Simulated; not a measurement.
Cu: changes ranked by their effect on the pressure

```yaml
crystal:
  lattice:
    - [0.00000, 1.80750, 1.80750]
    - [1.80750, 0.00000, 1.80750]
    - [1.80750, 1.80750, 0.00000]
  atoms:
    - { symbol: Cu, position: [0.00000, 0.00000, 0.00000] }
```

The conventional cell has a = 3.615 Å, b = 3.615 Å, c = 3.615 Å, α = 90.00°, β = 90.00°, γ = 90.00°. Around Cu (atom 1) lie 12 Cu at 2.56 Å.

The cell is COD entry 5000216, as deposited and not checked against the literature; nothing was relaxed.

Level of theory: DFT, PBE, all-electron LAPW, scalar-relativistic.

Numerical set-up: a Γ-centred 19×19×19 k mesh, Fermi–Dirac smearing of 0.08 eV, basis error target 0.25 meV/atom, no spin polarisation.

In this reference run the pressure is 1.7 GPa (positive in compression). Each change below is made alone, on the same k mesh, with fractional coordinates held unless an atom is moved; x, y and z are the Cartesian axes.

Order the changes by the shift of the pressure, most negative first.
A. functional pbesol
B. functional r2scan
C. volume scaled by 0.98
D. functional lda
E. equal xy, yz and zx engineering shear strains of -1 %
F. equal xy, yz and zx engineering shear strains of +3 %

D (-14.3 GPa), A (-8.2 GPa), B (-6.6 GPa), E (+0.1 GPa), F (+0.5 GPa), C (+3.2 GPa).

Timing: 7 timed runs behind this took 20 to 52 s of wall time each (median 31 s), on one thread of various Arm Neoverse and Intel Xeon processors (where recorded). Launch command of the longest: `dft run input.yaml --threads 1 --pin off --max-ram 3072MiB --backend cpu --events-out ev --progress --plain --runs-dir out`. Some hosts were shared, and the program was a development build.
